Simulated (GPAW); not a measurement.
CsSnI3:

```
Cs I Sn
1.0
     6.20570    0.00000    0.00000
     0.00000    6.20570    0.00000
     0.00000    0.00000    6.20570
Cs I Sn
1 3 1
Direct
  0.00000 0.00000 0.00000
  0.50000 0.50000 0.00000
  0.50000 0.00000 0.50000
  0.00000 0.50000 0.50000
  0.50000 0.50000 0.50000
```

| Item | Value |
| --- | --- |
| Program | GPAW 26.7.0 |
| Task | relaxation of cell and atoms |
| Functional | PBEsol |
| Dispersion | D3(BJ) |
| Potentials or basis | PAW data sets generated in the run's folder for this functional |
| Cutoff | 600 eV |
| Basis | pw |
| k mesh | 5 × 5 × 5 |
| Occupations | fermi-dirac, width 0.05 eV |
| Spin | no spin polarisation |

At the start: pressure -1.5 GPa; volume 47.80 Å³/atom.

Problem. Where does the relaxation end?

Solution. Over 4 steps the energy falls by 21.2 meV/atom and the volume is 43.72 Å³/atom (-8.5 %); space group Pm-3m (No. 221, to 0.05 Å).

Step by step:
```csv
step,energy change (eV),largest force (eV/Å),pressure (GPa),volume (Å³)
1,0.0000,0.0000,-1.51,238.99
2,-0.0085,0.0000,-1.46,238.07
3,-0.1039,0.0000,0.26,215.64
4,-0.1060,0.0000,-0.03,218.59
```

Final structure:
```
Cs I Sn
1.0
     6.02385    0.00000    0.00000
     0.00000    6.02385    0.00000
     0.00000    0.00000    6.02385
Cs I Sn
1 3 1
Direct
  0.00000 0.00000 0.00000
  0.50000 0.50000 0.00000
  0.50000 0.00000 0.50000
  0.00000 0.50000 0.50000
  0.50000 0.50000 0.50000
```

Caveat: the real-space grid changes only in steps as the cell moves.

Cost: the PBEsol+D3(BJ) cell relaxation behind this (5 atoms in its input) took 6.5 min of wall time on one thread of Intel Xeon at 2.5 GHz (Skylake/Cascade Lake). The host was shared with other jobs.
